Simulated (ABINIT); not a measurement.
HfH2:

```
Hf H
1.0
    -1.73900    1.73900    2.18050
     1.73900   -1.73900    2.18050
     1.73900    1.73900   -2.18050
Hf H
1 2
Cartesian
  0.0000 0.0000 0.0000
  1.7390 0.0000 1.0902
  0.0000 1.7390 1.0902
```

| Item | Value |
| --- | --- |
| Program | ABINIT 10.8.3 (patched build) |
| Task | single point |
| Functional | PBE |
| Potentials or basis | JTH PAW PBE v2.0 |
| Cutoff | 680 eV |
| k mesh | 11 × 11 × 11 |
| Occupations | fermi-dirac, width 0.05 eV |
| Spin | no spin polarisation |

On this cell: pressure -1.0 GPa; largest force under 0.003 eV/Å; band gap on the k mesh none (metal or under the smearing width).

The same run follows on a disturbed copy (atoms moved at random, drawn with an rms of 0.05 Å):

```
Hf H
1.0
    -1.73900    1.73900    2.18050
     1.73900   -1.73900    2.18050
     1.73900    1.73900   -2.18050
Hf H
1 2
Direct
  0.98885 0.99841 0.99184
  0.26269 0.74620 0.49430
  0.73926 0.23393 0.47359
```

Task: What does the disturbed cell give?

Result: The energy (extrapolated to zero smearing) moves by +7.1 meV/atom; pressure -0.7 GPa; largest force 0.496 eV/Å; band gap on the k mesh none (metal or under the smearing width).

Forces in eV/Å, atoms in the order of the input:
```
Hf  -0.364  0.204  0.269
H    0.118 -0.273 -0.235
H    0.246  0.069 -0.034
```

Stress tensor (GPa, compression positive):
```
-1.19  0.03 -0.66
 0.03  0.15  1.63
-0.66  1.63 -1.03
```

Of two timed runs behind this (PBE single point; inputs of 3 atoms), the shorter took 40 s of wall time and the longer 3.3 min, on one thread of Arm Neoverse V2. Launch command: `abinit run.abi > log 2>&1`. The hosts were shared with other jobs, which can slow a run.
